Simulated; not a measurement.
**MnRh: further runs on the relaxed cell**

The task here is to estimate one member of a computed series from the others.

Program: an electronic-structure code. Level of theory: DFT PBE, scalar-relativistic, plane waves, PAW. These are calculated values, not measurements.

**Starting point**

Symmetry: Pm-3m, No. 221, cubic system. The conventional cell has a = 3.033 Å, b = 3.033 Å, c = 3.033 Å, α = 90.00°, β = 90.00°, γ = 90.00°. Mn (site symmetry m-3m) has 8 Rh at 2.63 Å as nearest neighbours. Around Rh (site symmetry m-3m) lie 8 Mn at 2.63 Å.

Structure file:

```cif
data_structure
_symmetry_space_group_name_H-M 'P 1'
_symmetry_Int_Tables_number 1
_cell_length_a 3.0326
_cell_length_b 3.0326
_cell_length_c 3.0326
_cell_angle_alpha 90.000
_cell_angle_beta 90.000
_cell_angle_gamma 90.000
_cell_volume 27.89
loop_
_atom_site_label
_atom_site_type_symbol
_atom_site_fract_x
_atom_site_fract_y
_atom_site_fract_z
_atom_site_occupancy
Mn1 Mn 0.00000 0.00000 0.00000 1
Rh1 Rh 0.50000 0.50000 0.50000 1
```

This cell was relaxed beforehand with the same method: volume 13.95 Å³/atom, gap on the mesh none (metal), site moments up to 3.5 μB.

The first run:

input.yaml reads:

```yaml
crystal:
  lattice:
    - [3.0326197503, 0.0, 0.0]
    - [0.0, 3.0326197503, 0.0]
    - [0.0, 0.0, 3.0326197503]
  atoms:
    - { symbol: Mn, position: [0.0, 0.0, 0.0], spin: 3.81 }
    - { symbol: Rh, position: [0.5, 0.5, 0.5], spin: 0.6 }
basis:
  ecutwfc: 420
kpoints:
  mp_grid: { grid: [14, 14, 14] }
hamiltonian:
  xc: pbesol
scf:
  occupations: { method: gaussian, width: 0.1 }
output:
  forces: true
  stress: true
  eigenvalues: true
  populations: true
magnetization:
  spin_polarized: true
relax:
  adjacent_minimum: "off"
  f_tol: 0.005
  max_steps: 50
  cell: { stress_tol: 0.05 }
```

Started as:

```console
$ dft run input.yaml --threads 1 --pin off --max-ram 2560MiB --backend cpu --events-out ev --progress --plain --runs-dir out
```

Among the steps run: The cell under PBEsol; The cell under LDA; The cell under PBE+D3(BJ).

One of the session's tables, all rows but one given; the rest of the session is left out.

It belongs to the step «Relaxed cells side by side». 

```
functional  a (Å)  b (Å)  c (Å)  volume (Å³/atom)
       PBE  3.033  3.033  3.033             13.95
    PBEsol  2.988  2.988  2.988             13.33
       LDA      ?      ?      ?                 ?
PBE+D3(BJ)  3.004  3.004  3.004             13.55
```

**Question.** Estimate the row for LDA.

**Answer.** a (Å): 2.954; b (Å): 2.954; c (Å): 2.954; volume (Å³/atom): 12.89. In the column «a (Å)» it is the lowest.

Wall times with 2 atoms in the input, where recorded: PBE cell relaxation, 24 s; PBEsol cell relaxation, 27 s; PBE+D3(BJ) cell relaxation, 27 s; LDA cell relaxation, 36 s. They ran on one thread of Intel Xeon 6975P-C (Granite Rapids). Each time covers all that its run computed. The hosts were shared, so the times are rough. The program was a development build.
